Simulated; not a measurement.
Crystal: BaO.

```xyz
2
Lattice="0.0000 2.7500 2.7500 2.7500 0.0000 2.7500 2.7500 2.7500 0.0000" Properties=species:S:1:pos:R:3 pbc="T T T"
Ba    0.0000    0.0000    0.0000
O     2.7500    2.7500    2.7500
```

- Program: an electronic-structure code
- Task: relaxation of cell and atoms
- Functional: RPBE
- Dispersion: D3(BJ)
- Potentials or basis: built-in PAW
- Cutoff: 420 eV (not typed: the program's choice for these potentials)
- k mesh: 8 × 8 × 8
- Occupations: fermi-dirac, width 0.05 eV
- Spin: no spin polarisation

At the start: volume 20.80 Å³/atom.

Task: How do energy, volume and symmetry change on relaxing?

Result: It ends after 6 steps and the volume is 17.85 Å³/atom (-14.1 %); space group Fm-3m (No. 225, to 0.05 Å).

Step by step:
```tsv
step	energy change (eV)	largest force (eV/Å)	volume (Å³)
1	0.0000	0.0000	41.59
2	-0.2899	0.0000	35.80
3	-0.2899	0.0000	35.78
4	-0.2860	0.0000	35.78
5	-0.2862	0.0000	35.71
6	-0.2861	0.0000	35.71
```

Final structure:
```
Ba O
1.0
     0.00000    2.61366    2.61366
     2.61366    0.00000    2.61366
     2.61366    2.61366    0.00000
Ba O
1 1
Cartesian
  0.0000 0.0000 0.0000
  2.6137 2.6137 2.6137
```

Caveat: the plane-wave basis is chosen anew once the cell has moved, so the energies of steps on either side of that aren't comparable; the volume moved by -14 % from the deposited cell, more than functionals usually miss; the PAW data sets come from PBE, with cores solved anew for the run's functional, which leaves a small shift of forces and pressure.

Cost: the RPBE+D3(BJ) cell relaxation behind this (2 atoms in its input) took 2.4 s (wall time) on 2 threads of Intel Xeon 6975P-C (Granite Rapids), with a peak memory of 0.39 GiB. The command was `dft run input.yaml --threads 2 --pin off --max-ram 5632MiB --backend cpu --events-out ev --progress --plain --runs-dir out`. The host was shared, so the time is rough. The program was a development build.
